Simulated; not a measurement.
**Stress against strain in Ga**

```yaml
crystal:
  lattice:
    - [2.25535, -3.82240, 0.00000]
    - [2.25535, 3.82240, 0.00000]
    - [0.00000, 0.00000, 4.51670]
  atoms:
    - { symbol: Ga, position: [0.15250, 0.84750, 0.07850] }
    - { symbol: Ga, position: [0.65250, 0.34750, 0.42150] }
    - { symbol: Ga, position: [0.84750, 0.15250, 0.92150] }
    - { symbol: Ga, position: [0.34750, 0.65250, 0.57850] }
```

Atom numbers follow the list: Ga1, Ga2, Ga3, Ga4.

Conventional cell: a = 4.511 Å, b = 7.645 Å, c = 4.517 Å, α = 90.00°, β = 90.00°, γ = 90.00°. Ga (atom 1) has 7 Ga at 2.44 to 2.79 Å as nearest neighbours.

The cell is COD entry 9008562, as deposited and not checked against the literature; nothing was relaxed.

Level of theory: DFT, PBE, all-electron LAPW, scalar-relativistic.

Numerical set-up: a Γ-centred 9×9×8 k mesh, Fermi–Dirac smearing of 0.05 eV, basis error target 1 meV/atom, no spin polarisation.

The strain is applied along the Cartesian axes of the cell as listed (the other components stay zero). Fractional coordinates are held (clamped ions).

σ is the change of stress from the unstrained cell, whose pressure is 2.31 GPa (positive in compression); in σ tension is positive, so slopes are stress–strain coefficients at that pressure. In a metal the k mesh adds noise.

Only quantities that a quadratic follows smoothly over the whole series are listed; rougher ones are left out.

| εzz | σzz (GPa) | σxx (GPa) |
| --- | --- | --- |
| -0.0300 | -3.13 | -2.09 |
| -0.0200 | -2.00 | -1.38 |
| 0.0000 | 0.00 | 0.00 |
| 0.0100 | 0.88 | 0.65 |
| 0.0200 | 1.69 | 1.23 |
| 0.0300 | 2.38 | 1.81 |

Problem. Fit the series and read off the stiffness at zero strain.

Solution. Least-squares fits y = p0 + p1 x + p2 x² to the rows give σzz (GPa): p1 = 91.9, p2 = -420; σxx (GPa): p1 = 65.1, p2 = -160. So C33 = 92 GPa and C13 = 65 GPa, for these axes.

Problem. One run, at εzz = -0.0100, is withheld. Predict its row.

Solution. The fits give -0.96, -0.67; the run gave -0.93, -0.71.

Timing: 7 timed runs behind this (inputs of 4 atoms) took 52 s to 3.1 min of wall time each (median 2 min), on one thread of AMD EPYC 9R45 (Zen 5) or Arm Neoverse V1 (where recorded). Launch command of the longest: `dft run input.yaml --threads 1 --pin off --max-ram 6144MiB --backend cpu --events-out ev --progress --plain --runs-dir out`. Some hosts were shared, and the program was a development build.
